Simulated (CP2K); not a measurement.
**Fe under changes of volume**

One of the cells (12.019 Å³/atom); the others are scaled copies at fixed shape and fractional positions:

```
CELL_PARAMETERS angstrom
2.49935 0.00000 0.00000
-0.83312 2.35641 0.00000
-0.83312 -1.17820 2.04071
ATOMIC_POSITIONS crystal
Fe 0.00000 0.00000 0.00000
```

- Program: CP2K 2026.2
- Functional: LDA
- Potentials or basis: GTH_POTENTIALS Fe GTH-PADE-q16; TZVP-MOLOPT-PBE-GTH basis
- Density cutoff: 6803 eV
- k mesh: 13 × 13 × 13
- Occupations: fermi-dirac, width 0.1 eV
- Spin: collinear spin, ferromagnetic start
- Starting moments: [3.0] μB

```tsv
volume (Å³/atom)	energy over the lowest point (meV/atom)	pressure (GPa)	moment (μB per cell)
11.298	0.00	-12.8	2.28
11.538	21.64	-15.5	2.34
11.778	46.73	-17.6	2.41
12.019	74.33	-19.3	2.49
12.259	?	?	?
12.499	135.86	-22.6	2.59
12.740	170.63	-24.4	2.62
```

Problem. What does the run at 12.259 Å³/atom give?

Solution. Energy over the lowest point 103.92 meV/atom; pressure -20.9 GPa; moment 2.55 μB per cell.

Worked out: A Birch-Murnaghan fit of order 3 (a polynomial in V^(-2/3)) to the other rows has no minimum within the range. It gives 103.96 meV/atom at 12.259 Å³/atom, against the run's 103.92, and -dE/dV = -20.7 GPa, against -20.9. A parabola through the other rows of the moment, of slope 0.215 μB per Å³/atom there, gives 2.54 μB, against the run's 2.55.

Energies are extrapolated to zero smearing.

Caveats: the basis of atomic orbitals isn't converged, which shifts pressures, moduli and gaps.

Time and hardware: 7 timed runs behind this (LDA single point) took 3.5 to 6.6 min of wall time each (median 4.7 min), on one thread of Arm Neoverse V1. Launch command: `OMP_NUM_THREADS=1 cp2k.psmp -i fe_eos.inp -o fe_eos.out`. The hosts were shared with other jobs, which can slow a run.
